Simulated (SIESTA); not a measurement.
Runs of SIESTA 5.4.2 on PdPt. The structure is trigonal, space group R-3m (No. 166). Conventional cell: a = 2.767 Å, b = 2.767 Å, c = 13.681 Å, α = 90.00°, β = 90.00°, γ = 120.00°. Around Pt (site symmetry -3m) lie 6 Pt at 2.77 Å and 6 Pd at 2.78 Å. Around Pd (site symmetry -3m) lie 6 Pd at 2.77 Å and 6 Pt at 2.78 Å. The cell comes from a database or a generator and needn't be the stable form of this composition.

```tsv
task	level	potentials or basis	cell	gap on the mesh (eV)	pressure (GPa)	V0 of scaled cells (Å³/atom)	B0 (GPa)
equation of state	PBE	PseudoDojo 0.4 standard (PBE files), DZP (energy shift 0.003 Ry; two zetas on semicore shells)	as given	-	-	(b)	210
single point	PBE	PseudoDojo 0.4 standard (PBE files), DZP (energy shift 0.003 Ry; two zetas on semicore shells)	as given	none	6.2	-	-
band structure	PBEsol	PseudoDojo 0.4 standard (PBEsol files), DZP (energy shift 0.003 Ry; two zetas on semicore shells)	cell strained along z	none	-8.3	-	-
equation of state	LDA	PseudoDojo 0.4 standard (LDA files), DZP (energy shift 0.003 Ry; two zetas on semicore shells)	as given	-	-	(a)	275
single point	PBE	PseudoDojo 0.4 standard (PBE files), DZP (energy shift 0.003 Ry; two zetas on semicore shells)	atoms moved at random, drawn with an rms of 0.05 Å	none	6.2	-	-
```

Alike in all rows: no spin polarisation; k mesh 11 × 11 × 11; smearing fermi-dirac 0.05 eV; grid cutoff 800 Ry; energy shift 0.003 Ry.

Task: Estimate the missing entries.

Result: (a) 14.54; (b) 15.53.

Caveats: short orbitals over semicore shells can move pressures by several GPa; the basis of atomic orbitals isn't converged, which shifts pressures, moduli and gaps; the cell was scaled at fixed shape and fractional positions, which overstates the stiffness of a crystal with free parameters, most of all of layers and chains (some runs); spin-orbit coupling is left out, which moves the levels of the heavy elements (some runs).

A k mesh can miss the band edges, and the runs leave out spin-orbit coupling on Pd, Pt.

A gap of «none» marks a metal or a gap under the smearing width.

Wall times with 2 atoms in the input: PBEsol band structure, 2.9 min; PBE single point (2 runs), 4.2 to 4.5 min each; LDA equation of state, 20 min; PBE equation of state, 31 min. They ran on one thread of Arm Neoverse V1 or Intel Xeon 6975P-C (Granite Rapids). This isn't a like-for-like benchmark. The hosts were shared with other jobs, which can slow a run.
